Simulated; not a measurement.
**Cu₃Pd: all-electron results**

```xyz
4
Lattice="3.6970 0.0000 0.0000 0.0000 3.6970 0.0000 0.0000 0.0000 3.6590" Properties=species:S:1:pos:R:3 pbc="T T T"
Cu    0.0000    1.8485    1.8295
Cu    1.8485    0.0000    1.8295
Cu    1.8485    1.8485    0.0000
Pd    0.0000    0.0000    0.0000
```

Atoms are numbered in the order listed.

The cell is COD entry 1525112, as deposited and not checked against the literature; nothing was relaxed.

Spin polarisation is left out, and whether a magnetic state lies lower isn't shown here.

Methods: DFT, PBE, all-electron LAPW, scalar-relativistic; DFT, PBE, PAW with the program's default frozen-core files, scalar-relativistic.

For LAPW: a Γ-centred 11×11×11 k mesh, Fermi–Dirac smearing of 0.05 eV, basis error target 1 meV/atom, no spin polarisation. PAW takes a cutoff of 420 eV at this cell. The runs share mesh, smearing and spin set-up. Values come from LAPW unless marked.

| Property | Result |
| --- | --- |
| Density of states at the Fermi level (0.2 eV bin) | 1.95 states/eV per cell |
| Löwdin charges (with 0.71 e of the cell spilling out of the atomic basis, so their sizes and signs hang on that basis) | Cu1 0.08, Cu3 0.08, Pd4 0.48 e |
| Pressure at this cell | 46.7 kbar |
| Bader charges (from the PAW run) | Cu1 +0.12, Cu3 +0.12, Pd4 -0.37 e |
| Volume per atom | 12.50 Å³ |

(1) Stress xx, yy, zz (compression positive): what does the calculation give?

(2) Predict this quantity. Band gap.

Answers

(1) 4.47, 4.47, 5.07 GPa.

(2) none: with an odd electron count and no spin polarisation the bands can't all be full, a metal in this set-up (in compounds, spin order or a distortion in a larger cell can open a gap).

Run times: of two timed runs behind this (inputs of 4 atoms), the shorter took 46 s of wall time and the longer 3.4 min, on one thread of Arm Neoverse V2. Launch command: `dft run input.yaml --threads 1 --pin off --max-ram 4096MiB --backend cpu --events-out ev --progress --plain --runs-dir out`. The hosts were shared, and the program was a development build.
